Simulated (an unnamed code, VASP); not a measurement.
**Two plane-wave programs on Cr**

```
CELL_PARAMETERS angstrom
-1.42466 1.42466 1.42466
1.42466 -1.42466 1.42466
1.42466 1.42466 -1.42466
ATOMIC_POSITIONS crystal
Cr 0.00000 0.00000 0.00000
```

Alike in both runs: functional PBE; k mesh 20 × 20 × 20; occupations fermi-dirac, width 0.15 eV; no spin polarisation.

The unnamed code relaxed the structure, and its values are those at the end. VASP's run is a single point on that final structure, the one shown.

|  | VASP | unnamed code |
| --- | --- | --- |
| version | VASP 6.6.1 | unnamed code |
| potentials or method | VASP PAW PBE potentials, release 64 (Cr_pv) | scalar-relativistic, plane waves, PAW |
| plane-wave cutoff (eV) | 520 | 420 |
| valence electrons in the cell | 12 | 14 |

The unnamed code gave:

```
gap on the k mesh at the Fermi level (eV) : none
pressure (GPa)                            : 0.0
```

Task: Estimate VASP's values.

Result: gap on the k mesh at the Fermi level (eV): none; pressure (GPa): -0.5.

A gap of «none» marks a metal or a gap that the smearing closes. The two sets of potentials don't hold the same shells in valence.

Caveats: the run has no spin polarisation. Spin polarisation is off, so any magnetic state and its effect on volume and gap are missing.

Run times:

|  | unnamed code | VASP |
| --- | --- | --- |
| wall time | 12 s | not given |
| run on | 1 thread | 1 core |
| processor | not recorded | AMD EPYC 7R13 |
| launch command | `dft run input.yaml --threads 1 --pin off --max-ram 2560MiB --backend cpu --events-out ev --progress --plain --runs-dir out` | `mpirun -np 1 vasp_std > vasp.out` |

Each run was timed once on a host shared with other jobs, which can slow it. The unnamed code's time covers its whole relaxation, of 4 steps. The unnamed code was a development build.
